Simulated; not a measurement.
Au:

```
Au
1.0
     0.00000    2.03500    2.03500
     2.03500    0.00000    2.03500
     2.03500    2.03500    0.00000
Au
1
Direct
  0.00000 0.00000 0.00000
```

Base run:

| Property | Result |
| --- | --- |
| Program | unnamed code |
| Functional | PBE-LDA |
| Potentials or basis | all-electron PAW datasets made for the crystal |
| Cutoff | 260 eV (chosen from the basis error) |
| k mesh | 11 × 11 × 11 |
| Occupations | fermi-dirac, width 0.1 eV |
| Spin | collinear spin, ferromagnetic start |
| Starting moments | [0.5] μB |

Its results: band gap on the k mesh none (metal or under the smearing width); pressure 28.0 GPa.

Problem. The run is repeated on the same cell with these changes: functional from PBE-LDA to PBEsol-PBE; spin from collinear spin, ferromagnetic start to no spin polarisation. What comes out?

Solution. Band gap on the k mesh none (metal or under the smearing width); pressure -0.9 GPa.

Several settings changed at once, so the effect can't be laid on one alone.

Caveats: the pressure on the cell as given is tens of GPa (some runs); the program warned that the printed levels may be off, so bands, gaps and densities of states are rough (some runs); the starting moments weren't kept (some runs).

The runs don't all hold the same shells in valence.

Of two timed runs behind this, the shorter took 2.4 s of wall time and the longer 22 s, on one thread of Intel Xeon 6975P-C (Granite Rapids) or Intel Xeon Platinum 8488C (Sapphire Rapids). Launch command of the longer: `dft run input.yaml --threads 1 --pin off --max-ram 3072MiB --backend cpu --events-out ev --progress --plain --runs-dir out`. The hosts were shared, and the program was a development build.
